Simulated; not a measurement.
ZnS with Li replacing Zn, one structure, two calculations

Cell: a supercell of ZnS (space group P6_3mc) built from an entry of the Crystallography Open Database (COD), with the ions relaxed around the defect (PBE).

```
CELL_PARAMETERS angstrom
7.64540 0.00000 0.00000
-5.73405 9.93167 0.00000
0.00000 0.00000 12.52000
ATOMIC_POSITIONS crystal
Zn 0.99913 0.99900 0.00343
Zn 0.99924 0.33403 0.00386
Zn 0.99960 0.66625 0.00125
Zn 0.50081 0.00106 0.00166
Zn 0.50202 0.33426 0.00387
Zn 0.49929 0.66556 0.00123
Zn 0.00244 0.00350 0.49979
Zn 0.00153 0.33109 0.49951
Zn 0.00035 0.66693 0.49855
Zn 0.50095 0.00113 0.49835
Zn 0.49520 0.33128 0.49941
Zn 0.49962 0.66639 0.49845
Li 0.16653 0.22164 0.25083
Zn 0.16179 0.55081 0.24778
Zn 0.16457 0.89092 0.24807
Zn 0.67078 0.22770 0.24678
Zn 0.66565 0.55220 0.24752
Zn 0.67047 0.88947 0.24791
Zn 0.33334 0.11148 0.75093
Zn 0.33274 0.44379 0.75075
Zn 0.33381 0.77816 0.75023
Zn 0.83380 0.11144 0.75092
Zn 0.83377 0.44490 0.75059
Zn 0.83261 0.77708 0.75036
S 0.99858 0.99877 0.18689
S 0.00049 0.33273 0.18708
S 0.00190 0.66779 0.18752
S 0.50070 0.00076 0.18807
S 0.49961 0.33356 0.18712
S 0.49839 0.66569 0.18766
S 0.99930 0.99919 0.68825
S 0.99945 0.33358 0.68788
S 0.00059 0.66703 0.68653
S 0.50033 0.00038 0.68668
S 0.50105 0.33376 0.68786
S 0.49936 0.66624 0.68659
S 0.16661 0.22220 0.43972
S 0.16582 0.55488 0.43711
S 0.16637 0.88924 0.43732
S 0.66745 0.22327 0.43697
S 0.66673 0.55519 0.43701
S 0.66714 0.88888 0.43728
S 0.33316 0.11136 0.93790
S 0.33275 0.44388 0.93745
S 0.33388 0.77820 0.93756
S 0.83375 0.11132 0.93777
S 0.83407 0.44515 0.93669
S 0.83246 0.77690 0.93703
```

Atoms are numbered from 1 in the order listed; like atoms form one site, named after its first atom.

First run. Method: Kohn–Sham DFT, PBE, plane waves and PAW, scalar-relativistic, 420 eV cutoff, Γ-centred 3×2×2 k-points, Fermi–Dirac smearing 0.01 eV, cell charge -1.

```json
{"site": "Zn1", "atom": "1", "V_zz (10²¹ V/m²)": "-2.02", "η": "0.16"}
{"site": "Zn2", "atom": "2", "V_zz (10²¹ V/m²)": "-2.17", "η": "0.26"}
{"site": "Zn4", "atom": "4", "V_zz (10²¹ V/m²)": "-0.54", "η": "0.93"}
{"site": "Zn5", "atom": "5", "V_zz (10²¹ V/m²)": "-2.18", "η": "0.27"}
{"site": "Li", "atom": "13", "V_zz (10²¹ V/m²)": "0.004", "η": "0.48"}
{"site": "Zn23", "atom": "23", "V_zz (10²¹ V/m²)": "-0.50", "η": "0.79"}
{"site": "S25", "atom": "25", "V_zz (10²¹ V/m²)": "-7.28", "η": "0.05"}
{"site": "S26", "atom": "26", "V_zz (10²¹ V/m²)": "-7.15", "η": "0.13"}
{"site": "S27", "atom": "27", "V_zz (10²¹ V/m²)": "0.91", "η": "0.22"}
{"site": "S29", "atom": "29", "V_zz (10²¹ V/m²)": "-7.18", "η": "0.11"}
{"site": "S32", "atom": "32", "V_zz (10²¹ V/m²)": "-0.55", "η": "0.18"}
{"site": "S34", "atom": "34", "V_zz (10²¹ V/m²)": "0.11", "η": "0.37"}
{"site": "S37", "atom": "37", "V_zz (10²¹ V/m²)": "-7.08", "η": "0.01"}
{"site": "S40", "atom": "40", "V_zz (10²¹ V/m²)": "0.42", "η": "0.83"}
```

Second run. The same atoms and settings, except that the functional is r2SCAN and the cutoff is 500 eV.

**Question.** What does the second run give?

**Answer.** 

```
site  atom    V_zz     η  change of V_zz
 Zn1     1   -2.09  0.15           -0.07
 Zn2     2   -2.24  0.25           -0.07
 Zn4     4   -0.56  0.92           -0.02
 Zn5     5   -2.25  0.26           -0.07
  Li    13  <0.005     –            0.00
Zn23    23   -0.50  0.82            0.00
 S25    25   -6.98  0.05           +0.30
 S26    26   -6.86  0.13           +0.29
 S27    27    0.87  0.26           -0.04
 S29    29   -6.89  0.11           +0.29
 S32    32   -0.56  0.18           -0.01
 S34    34    0.11  0.32            0.00
 S37    37   -6.76  0.01           +0.32
 S40    40    0.41  0.70           -0.01
```

The largest change of V_zz along a kept axis is on S37, from -7.08 to -6.76. In per cent, |V_zz| changes by -2 to +5 on Zn, -5 to +2 on S (all sites that start above 0.5). On S33, S36 (not in the table) the largest principal value lies along another axis in the second run, so the two V_zz can't be compared directly. The table leaves out 33 of the 47 sites, with |V_zz| up to 2.51; their tensors move by 0.06 at most along any direction. The statements above cover all sites.

The defect repeats with the cell of 48 atoms, so it feels its images: sites between two images don't show the values beside a lone defect, and zeros or small values of η there can come from the images' arrangement. S and Zn carry a gradient in the pure host already, so the values there aren't the defect's effect alone. A uniform background compensates the cell's charge.
For the second run: With these PAW files V_zz is typically within 2 to 3 % of all-electron values, but misses above 10 % occur on Zn.

Run times: of two timed runs behind this (inputs of 48 atoms), the shorter took 2.5 min of wall time and the longer 5.5 min, on 4 threads of AMD EPYC 7B13 (Zen 3) or Arm Neoverse V1. Launch command: `dft run input.yaml --threads 4 --pin off --max-ram 8192MiB --backend cpu --events-out ev --progress --plain --runs-dir out`. The machines were shared, and the program was a development build.
